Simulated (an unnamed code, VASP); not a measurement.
This is a calculation of CoO for the unnamed code.

input.yaml

```yaml
crystal:
  lattice:
    - [3.0394920329, 0.0, 0.0]
    - [0.0, 4.1446033426, 0.0]
    - [-2.8388168088, 0.0, 3.0369669259]
  atoms:
    - { symbol: Co, position: [0.0, 0.251951, 0.25], spin: 2.0 }
    - { symbol: Co, position: [0.0, 0.748049, 0.75], spin: 2.0 }
    - { symbol: O, position: [0.0, 0.249393, 0.75] }
    - { symbol: O, position: [0.0, 0.750607, 0.25] }
hamiltonian:
  xc: pbe
  pseudopotentials: { kind: paw }
magnetization:
  spin_polarized: true
kpoints:
  mp_grid: { grid: [12, 6, 9] }
scf:
  occupations: { method: fermi_dirac, width: 0.05 }
output:
  forces: true
  stress: true
  eigenvalues: true
```

Potentials or basis: unnamed-code PAW.

The run is started by

```console
$ dft run input.yaml --threads 2 --pin off --max-ram 5120MiB --backend cpu --events-out ev --progress --plain --runs-dir out
```

Q: Translate it to VASP 6.6.1. Potentials there: VASP PAW PBE potentials, release 64 (Co, O).

A: As run (the cutoff follows the program's own potentials):

INCAR

```
PREC = Accurate
ENCUT = 520
EDIFF = 1E-7
ISMEAR = -1
SIGMA = 0.05
LREAL = False
LASPH = True
NELM = 100
ALGO = Normal
ISIF = 2
LWAVE = False
LCHARG = False
ISPIN = 2
MAGMOM = 2 2 0 0
LORBIT = 11
LMAXMIX = 4
GGA = PE
NBANDS = 27
```

KPOINTS

```
Automatic mesh
0
Gamma
  12 6 9
```

Contents of POSCAR:

```
CoO
1.0
    3.0394920329      0.0000000000      0.0000000000
    0.0000000000      4.1446033426      0.0000000000
   -2.8388168088      0.0000000000      3.0369669259
Co O
2 2
Direct
    0.0000000000      0.2519510000      0.2500000000
    0.0000000000      0.7480490000      0.7500000000
    0.0000000000      0.2493930000      0.7500000000
    0.0000000000      0.7506070000      0.2500000000
```

Potentials or basis: VASP PAW PBE potentials, release 64 (Co, O).

Command:

```bash
$ cat potpaw_PBE.64/Co/POTCAR potpaw_PBE.64/O/POTCAR > POTCAR
$ mpirun -np 1 vasp_std > vasp.out
```

Both were run:

|  | VASP | unnamed code | unnamed code less VASP |
| --- | --- | --- | --- |
| gap on the k mesh at the Fermi level (eV) | none | none | - |
| pressure (GPa) | 0.6 | 1.2 | +0.59 |
| largest component of the traceless stress (GPa) | 1.19 | 1.37 | +0.180 |
| rms of the force components (eV/Å) | 0.018 | 0.019 | +0.0009 |
| net moment per atom (μB) | 1.42 | 1.43 | +0.014 |
| size of the moment on the site where the two differ most (μB) | 2.50 | 2.42 | -0.084 |

Site moments also hang on the region over which each program counts them. Atom by atom the forces differ by 0.001 eV/Å (rms over components). A gap of «none» marks a metal or a gap that the smearing closes. With one functional, cell and mesh, what is left measures potentials, basis and numerics. The two sets of potentials don't hold the same shells in valence.

Caveats: semilocal functionals often make such compounds metallic where correlation or magnetic order opens a gap, which also shifts bond lengths; the pressure holds a Pulay correction of +0.7 GPa for the finite cutoff (unnamed code).

Cost of the runs:

|  | unnamed code | VASP |
| --- | --- | --- |
| wall time | 43 s | not given |
| run on | 2 threads | 1 core |
| processor | Intel Xeon at 2.7 GHz | Intel Xeon Platinum 8488C (Sapphire Rapids) |
| launch command | `dft run input.yaml --threads 2 --pin off --max-ram 5120MiB --backend cpu --events-out ev --progress --plain --runs-dir out` | `mpirun -np 1 vasp_std > vasp.out` |

Each time is that of a single run on a shared host, so it is rough. A time includes anything else that the run computed. The unnamed code was a development build. These times show the scale of the cost.
